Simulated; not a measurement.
Ta$_{3}$Ru: an elastic constant from a strain scan

The calculation used DFT PBEsol, scalar-relativistic, plane waves, PAW. The runs took a 420 eV cutoff, a Γ-centred 18×18×6 mesh and Gaussian smearing (0.15 eV). Spin–orbit coupling is left out, which can shift energies with elements as heavy as these. No spin polarisation. Energies are free energies at this smearing, counted from the undisturbed cell; pressure is positive in compression.

Reference structure (relaxed at this level; with this scan's settings it stands at 0.1 GPa; it needn't be the usual structure):

```yaml
crystal:
  lattice:
    - [1.63462, -2.31805, 0.00000]
    - [1.63462, 2.31805, 0.00000]
    - [0.00000, 0.00000, 8.74577]
  atoms:
    - { symbol: Ta, position: [0.50000, 0.50000, 0.76355] }
    - { symbol: Ta, position: [0.00000, 0.00000, 0.50000] }
    - { symbol: Ta, position: [0.50000, 0.50000, 0.23645] }
    - { symbol: Ru, position: [0.00000, 0.00000, 0.00000] }
```

The cell is strained by ε times the Voigt pattern (0, 0, 0, 0, 1, 0) (xx, yy, zz, yz, xz, xy; engineering shear) with fractional coordinates fixed. The cell holds 4 atoms in V0 = 66.28 Å³. The stress column is τ = (1/V0) dE/dε, got from the stress tensor σ (compression positive) at each point as −det(1 + εP) σ : P(1 + εP)⁻¹, with P the pattern as a tensor.

| ε | ΔE (meV/atom) | τ (GPa) |
| --- | --- | --- |
| -0.0875 | 45.605 | -10.140 |
| -0.0750 | 33.451 | -8.667 |
| -0.0625 | 23.191 | -7.208 |
| -0.0500 | 14.814 | -5.753 |
| -0.0250 | 3.688 | -2.858 |
| 0.0000 | 0.000 | 0.000 |
| 0.0250 | 3.688 | 2.858 |
| 0.0500 | 14.814 | 5.753 |
| 0.0625 | 23.191 | 7.208 |
| 0.0750 | 33.451 | 8.667 |
| 0.0875 | 45.605 | 10.140 |
| 0.1000 | ? | ? |

Q: Which combination of elastic constants does this scan measure, and how large is it?

A: For small ε, τ = τ0 + Kε with K = pᵀCp, which for this pattern is C55 in the Cartesian frame shown. The parabola through τ at ε = -0.0250, 0 and 0.0250 has slope K = 114 GPa at zero. The energies per cell, E = NΔE, of the same two points give K = 2[E(ε₊)/ε₊ − E(ε₋)/ε₋]/[(ε₊ − ε₋)V0] = 114 GPa, in agreement. These are clamped-ion values.

Q: Predict the withheld row at ε = 0.1000 from the harmonic law, and compare.

A: ΔE = V0(τ0 ε + Kε²/2)/N = 59.115 meV/atom and τ = 11.43 GPa. The calculation gives 59.680 meV/atom and 11.64 GPa, a miss of 1.0 % of the harmonic energy, so the harmonic law still holds here.

Forces appear on the atoms along this scan, and letting them relax would lower the energy and soften the response. In a metal these slopes depend on the k mesh and the smearing.

Cost: 7 runs of about 4.9 core-minutes in all, on Intel Xeon Platinum 8488C (Sapphire Rapids) (shared hosts).